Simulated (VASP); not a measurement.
A run of VASP 6.6.1 is set up as follows.

The input INCAR:

```
ALGO = Normal
EDIFF = 1E-7
ENCUT = 520
GGA = PE
ISIF = 2
ISMEAR = -1
LASPH = T
LCHARG = F
LREAL = F
LWAVE = F
NBANDS = 52
NELM = 60
PREC = Accurate
SIGMA = 0.05
```

Contents of KPOINTS:

```
k-points
0
Gamma
  6 6 6
```

The input POSCAR:

```
ZrSiO4
1.0
   -3.3035000000      3.3035000000      2.9910000000
    3.3035000000     -3.3035000000      2.9910000000
    3.3035000000      3.3035000000     -2.9910000000
Zr Si O
2 2 8
Direct
   -0.0043350000     -0.0054710000     -0.0051360000
    0.7365340000      0.2457940000      0.4979030000
    0.4939430000      0.4950700000      0.0008520000
    0.2448250000      0.7485000000      0.5057020000
    0.6840790000      0.4956770000      0.8170620000
    0.2470650000      0.9354880000      0.3193990000
    0.6797340000      0.8643690000      0.1844980000
    0.6316680000      0.9356840000      0.7000570000
    0.0750980000      0.3899110000      0.3249850000
    0.5085060000      0.3242490000      0.1921320000
    0.0608900000      0.7516320000      0.6930440000
    0.1452920000      0.3300620000      0.8298920000
```

Potentials or basis: VASP PAW PBE potentials, release 64 (Zr_sv, Si, O).

Command:

```sh
$ cat potpaw_PBE.64/Zr_sv/POTCAR potpaw_PBE.64/Si/POTCAR potpaw_PBE.64/O/POTCAR > POTCAR
$ mpirun -np 1 vasp_std > vasp.out
```

Question: Estimate the pressure.

Answer: 7.0 GPa.

Question: Estimate the largest force.

Answer: 3.389 eV/Å.

Forces in eV/Å, atoms in the order of the input:
```
Zr   1.181  0.692  0.011
Zr  -0.523  0.964  0.616
Si  -0.014  1.344  2.481
Si   0.359  0.777  1.320
O    0.761  0.043 -1.026
O    0.111  1.210 -0.936
O   -0.022  0.130 -0.218
O    0.178 -3.003 -1.562
O   -0.266 -0.051 -0.335
O   -0.212  0.097 -0.104
O   -1.310  0.030  1.305
O   -0.245 -2.233 -1.553
```

The PBE single point behind this (12 atoms in its input) took 19 min of wall time on one MPI rank of Intel Xeon Platinum 8375C (Ice Lake). The host was shared with other jobs.
